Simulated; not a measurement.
# Sb (P2_1/m): further runs

One crystal, Sb, is run at these levels: PBEsol; tasks: band structure, phonons, elastic constants, density of states.

All numbers are computed with an electronic-structure code; they aren't measurements. Logs are shortened: lines on timing, memory, paths and dates and some standing lists are left out, and cuts for length are marked.

## Step 1: The structure

The structure is monoclinic, space group P2_1/m (No. 11). The conventional cell has a = 3.122 Å, b = 4.348 Å, c = 4.406 Å, α = 90.00°, β = 90.51°, γ = 90.00°. Around Sb (site symmetry m) lie 6 Sb at 3.04 to 3.15 Å.

This isn't the form of Sb at room conditions, which is rhombohedral.

## Step 2: Band structure, PBEsol, spin-orbit coupling, no magnetisation

input.yaml reads:

```yaml
crystal:
  lattice:
    - [3.122402, 0.0, 0.0]
    - [0.0, 4.347518, 0.0]
    - [-0.038915, 0.0, 4.405852]
  atoms:
    - { symbol: Sb, position: [0.011389, 0.25, 0.241166] }
    - { symbol: Sb, position: [0.988611, 0.75, 0.758834] }
hamiltonian:
  xc: pbesol
  pseudopotentials: { kind: paw_fr }
magnetization:
  noncollinear: true
  spin_orbit: true
kpoints:
  mp_grid: { grid: [9, 6, 6] }
  band_path:
    path:
      - [[0.0, 0.0, 0.0], [0.0, 0.0, 0.5], [-0.496909211, 0.0, 0.5061930597], [-0.5, 0.0, 0.5], [-0.5, 0.5, 0.5], [-0.503090789, 0.5, 0.4938069403], [-0.5, 0.5, 0.0], [-0.5, 0.0, 0.0], [-0.503090789, 0.0, 0.4938069403]]
      - [[-0.496909211, 0.5, 0.5061930597], [0.0, 0.5, 0.5], [0.0, 0.5, 0.0]]
      - [[0.0, 0.0, 0.5], [0.0, 0.5, 0.5]]
    npoints: 14
scf:
  occupations: { method: fermi_dirac, width: 0.05 }
  n_extra_bands: 6
output:
  forces: true
  stress: true
  eigenvalues: true
  fatbands: true
```

Potentials or basis: built-in PAW.

Run with:

```bash
$ dft run input.yaml --threads 2 --pin off --max-ram 5632MiB --backend cpu --events-out ev --progress --plain --runs-dir out
```

The log of the run:

```text
Warning: RAYON_NUM_THREADS=2 ignored (pool sized by the plan → 2); use --threads N
scf.n_extra_bands = 6 over 30 filled bands (N_el = 30.0): the run solves 36 bands
Engine: dft, aarch64-unknown-linux-gnu
Pseudopotentials: kind: paw_fr
Pseudopotential: Sb, paw_fr, valence charge 15, recommended cutoff 420 eV (normal), Sb.paw#standard-fr
Functional definition: PBEsol
  exchange = pbesol_x
  correlation = pbesol_c
non-collinear run that drives no moment, with spin-orbit: no starting moment large enough to seed its density (crystal.atoms[].spin), no starting occupations that ask for one, no magnetisation constraint and no magnetic field, so the semilocal B_xc is pinned to zero
Crystal: 2 atoms, lattice volume = 59.808 Å³
Basis set: ecut = 420 eV, 1169 PW (Γ), exchange–correlation on 48×60×60 points (8 copies of the dense FFT grid, shifted against one another)
Bands: 36, of which v1, the nominal top of the filled ones, is band 30 counted from 1 (29 counted from 0)
Symmetry: 4 space group operations + 4 with time reversal
Magnetic group: BNS 11.51 (UNI 58), of the structure as read, at distance tolerance 3.9e-5 Å
k-points: 112 of 324
Projection manifold: j_resolved (fully-relativistic pseudo-atomic orbitals)
Non-local potential: Sb, projectors of the file, l = 0: 2, l = 1: 4, l = 2: 4, l = 3: 4
PAW form: soft (Blöchl's): semilocal exchange-correlation on the pseudo side does not see the compensation charge
PAW frozen core: Sb, regenerated for the run's functional, and the local potential with it (the file was generated under x = pbe(κ = 0.804, μ = 0.2195149727645171), c = pbe(β = 0.06672455060314922))
PAW one-centre angular grid: Sb, 590 points (default); XC on 64 Gauss nodes
Initial density: superposition of atomic densities (chi_scale 0.1, normalization cell)
Initial wavefunctions: pseudopotential atomic-orbital guess
Functional: x = pbesol(κ = 0.804, μ = 0.12345679012345678), c = pbesol(β = 0.046)
SCF iter   1: F=—  HF=-12820.805280 eV  |F-HF|=—  |Δ(HF+E_count)|=         —  Δρ=1.15e-2  dr2=6.47e-2  dr2_m=0.00e0 (ungated)  ethr=3.10e-3  |M|=0.00e0 ∫|m|=0.00e0 μB  |m|>n=0.0e0 m-floor=0.0e0 τ_xc=0.0e0  β_m=0.30  ⟨swp⟩=9.9  Hψ=10930  notcnv=0
preconditioner: auto → Kerker (q_TF=auto, 2.432 Å⁻¹)  [metal: Δε(μ)=0.029 eV  Ē_g=7.875 eV  σ=0.050 eV  W_gap=0.14  n_scr=10 (ndim 8)  ℏωp=15.2 eV  f_vac=0.000  D(μ)=1.68/eV (n_scr^D=10)]
spin=Noncollinear: Kerker preconditioning applied to the charge; magnetization (m_x, m_y, m_z) channels mix plain (no charge-response kernel on spin).
SCF iter   2: F=—  HF=-12820.800111 eV  |F-HF|=—  |Δ(HF+E_count)|=   5.17e-3  Δρ=9.11e-3  dr2=4.09e-2  dr2_m=0.00e0 (ungated)  ethr=2.16e-4  |M|=0.00e0 ∫|m|=0.00e0 μB  |m|>n=0.0e0 m-floor=0.0e0 τ_xc=0.0e0  β_m=0.65  ⟨swp⟩=1.7  Hψ=2570  notcnv=0  defer=44
SCF iter   3: F=—  HF=-12820.797247 eV  |F-HF|=—  |Δ(HF+E_count)|=   2.86e-3  Δρ=1.75e-3  dr2=1.50e-3  dr2_m=0.00e0 (ungated)  ethr=1.36e-4  |M|=0.00e0 ∫|m|=0.00e0 μB  |m|>n=0.0e0 m-floor=0.0e0 τ_xc=0.0e0  β_m=0.82  ⟨swp⟩=2.1  Hψ=3937  notcnv=0  defer=44
SCF iter   4: F=—  HF=-12820.796747 eV  |F-HF|=—  |Δ(HF+E_count)|=   5.00e-4  Δρ=6.31e-4  dr2=2.95e-4  dr2_m=0.00e0 (ungated)  ethr=4.99e-6  |M|=0.00e0 ∫|m|=0.00e0 μB  |m|>n=0.0e0 m-floor=0.0e0 τ_xc=0.0e0  β_m=0.82  ⟨swp⟩=2.0  Hψ=3649  notcnv=0  defer=44
SCF iter   5: F=—  HF=-12820.796751 eV  |F-HF|=—  |Δ(HF+E_count)|=   3.42e-6  Δρ=3.08e-4  dr2=8.63e-5  dr2_m=0.00e0 (ungated)  ethr=9.82e-7  |M|=0.00e0 ∫|m|=0.00e0 μB  |m|>n=0.0e0 m-floor=0.0e0 τ_xc=0.0e0  β_m=0.91  ⟨swp⟩=2.0  Hψ=3645  notcnv=0  defer=44
SCF iter   6: F=—  HF=-12820.796771 eV  |F-HF|=—  |Δ(HF+E_count)|=   2.06e-5  Δρ=9.26e-5  dr2=8.15e-6  dr2_m=0.00e0 (ungated)  ethr=2.88e-7  |M|=0.00e0 ∫|m|=0.00e0 μB  |m|>n=0.0e0 m-floor=0.0e0 τ_xc=0.0e0  β_m=0.93  ⟨swp⟩=1.6  Hψ=2056  notcnv=0  defer=48
SCF iter   7: F=—  HF=-12820.796773 eV  |F-HF|=—  |Δ(HF+E_count)|=   1.65e-6  Δρ=2.07e-5  dr2=2.84e-7  dr2_m=0.00e0 (ungated)  ethr=2.72e-8  |M|=0.00e0 ∫|m|=0.00e0 μB  |m|>n=0.0e0 m-floor=0.0e0 τ_xc=0.0e0  β_m=0.94  ⟨swp⟩=2.0  Hψ=2459  notcnv=0  defer=48
SCF iter   8: F=-12820.796773 eV  HF=-12820.796773 eV  |F-HF|=1.17e-8  |Δ(HF+E_count)|=   4.10e-8  Δρ=5.24e-6  dr2=1.26e-8  dr2_m=0.00e0 (ungated)  ethr=3.33e-10  |M|=0.00e0 ∫|m|=0.00e0 μB  |m|>n=0.0e0 m-floor=0.0e0 τ_xc=0.0e0  ⟨swp⟩=6.8  Hψ=8023  notcnv=0
SCF 1 converged in 8 iterations: F = -12820.796773 eV  dr2 = 1.26e-8
NSCF: frozen V_eff on 157 k-points
SCF converged after 8 iterations
Magnetization: |M| = 0.0000 μB,  M = (+0.0000, +0.0000, +0.0000) μB
Absolute magnetization: 0.0000 μB (∫|m|)
  site 0: m = (+0.0000, +0.0000, +0.0000) μB, |m| = 0.0000 μB  (R = 1.25 Å)
  site 1: m = (+0.0000, +0.0000, +0.0000) μB, |m| = 0.0000 μB  (R = 1.25 Å)
Free energy (F): -12820.796773 eV
Harris-Foulkes:  -12820.796773 eV  (|F-HF|=1.17e-8)
Internal energy: -12820.783296 eV  (E = F + TS)
E sigma→0 (E₀):  -12820.790034 eV
Entropy (-TS):   -0.013477 eV (-6.739 meV/atom)
Fermi energy:    9.891002 eV
--- Per-component energies (eV) ---
  E_band       = -337.456587
  E_kinetic    = 414.112917
  E_local      = -3149.696837  (includes V_loc(G=0)·N_el)
  E_nonlocal   = 728.741805
  E_hartree    = 1425.119754
  E_xc         = -274.997026
  E_vxc        = -193.051007  (∫ρ·V_xc dr)
  E_paw        = -9004.149359  (= ΣΔE_a)
  E_vpaw       = -987.795225  (= ΣTr[D̂ρ^β])
  E_aug_tail   = -0.000004  (compensation charges beyond the density's cutoff)
  E_ewald      = -2960.585153
  E_core_change = 0.670608  (= ΣΔE_core)
  E_smearing   = -0.013477  (= −TS)
  E_closure    = -0.000000  (closes the sum)
  Σ components = -12820.796773   (vs F -12820.796773, Δ=0.00e0)
--- Forces (eV/Å), atoms counted from 1 ---
  atom   1  Sb    -0.02963673     0.00000000     0.04875911
  atom   2  Sb     0.02963673     0.00000000    -0.04875911
  max |Σ_I F_I| component: 6.94e-18 eV/Å
--- Stress (GPa, compression-positive) ---
       -2.132734       0.000000       0.097883
        0.000000      -2.313142       0.000000
        0.097883       0.000000      -2.050327
  P = ⅓ Tr σ = -2.1654 GPa (-21.654 kbar)
--- Band table (eV; the first three rows and the last of 112) ---
  k-point 0: bands = ["-19.9423", "-19.9423", "-19.9397", "-19.9397", "-19.9251", "-19.9251", "-19.8911", "-19.8911", "-18.7265", "-18.7265", "-18.7232", "-18.7232", "-18.6915", "-18.6915", "-18.6877", "-18.6877", "-18.6184", "-18.6184", "-18.5989", "-18.5989", "-2.6026", "-2.6026", "2.4681", "2.4681", "6.0380", "6.0380", "6.4884", "6.4884", "11.8522", "11.8522", "12.4276", "12.4276", "13.2650", "13.2650", "13.4553", "13.4553"]
  k-point 1: bands = ["-19.9387", "-19.9387", "-19.9375", "-19.9375", "-19.9258", "-19.9258", "-19.8931", "-19.8931", "-18.7213", "-18.7213", "-18.7200", "-18.7200", "-18.6936", "-18.6936", "-18.6834", "-18.6834", "-18.6225", "-18.6225", "-18.6083", "-18.6083", "-2.4036", "-2.4036", "1.7608", "1.7608", "6.4341", "6.4341", "6.8626", "6.8626", "11.6153", "11.6153", "12.1944", "12.1944", "12.8336", "12.8336", "13.1591", "13.1591"]
  k-point 2: bands = ["-19.9355", "-19.9355", "-19.9281", "-19.9281", "-19.9258", "-19.9258", "-19.8993", "-19.8993", "-18.7160", "-18.7160", "-18.7022", "-18.7022", "-18.6987", "-18.6987", "-18.6728", "-18.6728", "-18.6342", "-18.6342", "-18.6312", "-18.6312", "-1.8170", "-1.8170", "0.4408", "0.4408", "7.2246", "7.2246", "7.7965", "7.7965", "9.9887", "9.9887", "10.5328", "10.5328", "13.6346", "13.6346", "14.8888", "14.8888"]
  k-point 111: bands = ["-19.9205", "-19.9205", "-19.9197", "-19.9197", "-19.8975", "-19.8975", "-19.8967", "-19.8967", "-18.6870", "-18.6870", "-18.6867", "-18.6867", "-18.6791", "-18.6791", "-18.6764", "-18.6764", "-18.6240", "-18.6240", "-18.6212", "-18.6212", "1.5785", "1.5785", "1.5803", "1.5803", "6.1860", "6.1860", "6.1872", "6.1872", "8.4146", "8.4146", "8.4319", "8.4319", "13.1760", "13.1760", "13.2397", "13.2397"]
```

Run time: 58 s. Hardware: 2 threads of Arm Neoverse V1, shared host; peak memory 0.63 GiB.

What came out:

* Free energy: -12820.7968 eV
* Pressure: -2.2 GPa
* Largest force: 0.057 eV/Å
* Band gap on the k mesh: none (metal or under the smearing width)

Forces on the atoms (eV/Å):
```
Sb  -0.030  0.000  0.049
Sb   0.030  0.000 -0.049
```

Levels at the corners of the path, in eV from the Fermi level:
```csv
point,band 26,band 27,band 28,band 29,band 30,band 31,band 32,band 33,band 34,band 35
Γ,-3.85,-3.40,-3.40,1.96,1.96,2.54,2.54,3.37,3.37,3.56
Y,-1.70,-1.27,-1.27,-0.88,-0.88,-0.82,-0.82,4.44,4.44,4.81
H,-4.22,-3.91,-3.91,0.22,0.22,0.77,0.77,1.45,1.45,1.57
C,-4.22,-3.91,-3.91,0.22,0.22,0.76,0.76,1.48,1.48,1.54
E,-3.87,-3.87,-3.87,-3.43,-3.43,-3.43,-3.43,2.02,2.02,2.02
M1,-3.87,-3.87,-3.87,-3.43,-3.43,-3.43,-3.43,2.02,2.02,2.02
A,-4.04,-4.04,-4.04,0.36,0.36,0.36,0.36,1.43,1.43,1.43
X,-4.66,-2.25,-2.25,-1.51,-1.51,-1.40,-1.40,4.38,4.38,4.74
H1,-4.22,-3.91,-3.91,0.22,0.22,0.77,0.77,1.45,1.45,1.57
M,-3.87,-3.87,-3.87,-3.43,-3.43,-3.43,-3.43,2.02,2.02,2.02
D,-5.69,-5.69,-5.69,4.68,4.68,4.68,4.68,5.51,5.51,5.51
Z,-1.61,-1.61,-1.61,-0.93,-0.93,-0.93,-0.93,4.65,4.65,4.65
Y,-1.70,-1.27,-1.27,-0.88,-0.88,-0.82,-0.82,4.44,4.44,4.81
D,-5.69,-5.69,-5.69,4.68,4.68,4.68,4.68,5.51,5.51,5.51
```

Caveat: the PAW data sets come from PBE, with cores solved anew for the run's functional, which leaves a small shift of forces and pressure.

(Part 1 of 3 ends here.)
